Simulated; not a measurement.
Relax this structure to zero stress and force, keeping its symmetry:

```yaml
crystal:
  lattice:
    - [-1.96539, 1.96539, 5.02550]
    - [1.96539, -1.96539, 5.02550]
    - [1.96539, 1.96539, -5.02550]
  atoms:
    - { symbol: Y, position: [0.00000, 0.00000, 0.00000] }
    - { symbol: Co, position: [0.75000, 0.25000, 0.50000] }
    - { symbol: Co, position: [0.25000, 0.75000, 0.50000] }
    - { symbol: Ge, position: [0.62888, 0.62888, 0.00000] }
    - { symbol: Ge, position: [0.37112, 0.37112, 0.00000] }
```

These are results of DFT PBE, scalar-relativistic, plane waves, PAW, not measurements.

Plane waves to 420 eV, a k mesh through Γ of 12×12×12 on the computed 5-atom cell and Gaussian smearing (0.10 eV); no spin polarisation.

Question: What does it relax to?

Answer: The volume increases by 0.35 Å³/atom to 15.87 Å³/atom, and the energy falls by 4.2 meV/atom. Final structure:
```xyz
5
Lattice="-1.9775 1.9775 5.0744 1.9775 -1.9775 5.0744 1.9775 1.9775 -5.0744" Properties=species:S:1:pos:R:3 pbc="T T T"
Y     0.0000    0.0000    0.0000
Co    0.0000    1.9775    2.5372
Co    1.9775    0.0000    2.5372
Ge    0.0000    0.0000    6.3723
Ge    0.0000    0.0000    3.7764
```

Spin polarisation was left out, and a magnetic state may lie lower.

Cost: 1 run of about 3.8 core-minutes, on Intel Xeon Platinum 8488C (Sapphire Rapids) (shared hosts).